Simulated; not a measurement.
This input for Mg2Sn was spoiled on purpose:

```yaml
crystal:
  lattice:
    - [0.0, 3.4080521656, 3.4080521656]
    - [3.4080521656, 0.0, 3.4080521656]
    - [3.4080521656, 3.4080521656, 0.0]
  atoms:
    - { symbol: Mg, position: [0.25, 0.25, 0.25] }
    - { symbol: Mg, position: [0.75, 0.75, 0.75] }
    - { symbol: Sn, position: [0.0, 0.0, 0.0] }
basis:
  ecutwfc: 420
  ecutrho_ratio: 4
kpoints:
  mp_grid: { grid: [10, 10, 10] }
hamiltonian:
  xc: pbe
scf:
  occupations: { method: gaussian, width: 0.05 }
  max_iter: 80
output:
  forces: true
  stress: true
total_charge: -6
```

Launched as:
```sh
dft run input.yaml --threads 4 --pin off --max-ram 7168MiB --backend cpu --events-out ev --progress --plain --runs-dir out
```

**Question.** What is wrong with it?

**Answer.** A charge that the system can't hold. Against the sound input: total_charge: -6 (the cap on iterations is only a precaution).

What the program printed:

SCF trace (energy estimate counted from the last row):
| iteration | ΔE (eV) | density residual (eV) |
| --- | --- | --- |
| 1 | -90.578 | 2.47e2 |
| 2 | -30.200 | 5.42e1 |
| 3 | -1.734 | 3.90e0 |
| 4 | -0.591 | 1.48e0 |
| 5 | -0.047 | 1.44e-1 |
| 6 | -1.0e-03 | 4.11e-3 |
| 7 | -8.0e-06 | 6.22e-5 |
| 8 | 0.000 | 1.67e-6 |
| 9 | 0.000 | 4.60e-8 |

```
SCF 1 converged in 9 iterations: F = -9823.412726 eV  dr2 = 4.60e-8
SCF converged after 9 iterations
Free energy (F): -9823.412726 eV
E sigma→0 (E₀):  -9823.411210 eV
Entropy (-TS):   -0.003031 eV (-1.010 meV/atom)
Fermi energy:    9.074837 eV
--- Forces (eV/Å), atoms counted from 1 ---
  atom   1  Mg     0.00000000     0.00000000     0.00000000
  atom   2  Mg     0.00000000     0.00000000     0.00000000
  atom   3  Sn     0.00000000     0.00000000     0.00000000
--- Stress (GPa, compression-positive) ---
       -5.855830       0.000000       0.000000
        0.000000      -5.855830       0.000000
        0.000000       0.000000      -5.855830
  P = ⅓ Tr σ = -5.8558 GPa (-58.558 kbar)
```

The run converged all the same; its pressure of -6 GPa shows the fault against the sound run's. The net charge is balanced by a uniform background. Run time: 1.9 s on 4 threads of Arm Neoverse V2, with other jobs on the host, peak memory 0.4 GiB. The run before the change (PBE, 420 eV, 10×10×10 mesh) gave:

```tsv
run	P (GPa)	gap on the mesh (eV)	cell moment (μB)	largest force component (eV/Å)
sound	0.0	metal	–	0.000
spoiled	-5.9	metal	–	0.000
```

The chain of runs began from a cell as deposited in COD, expanded in volume.
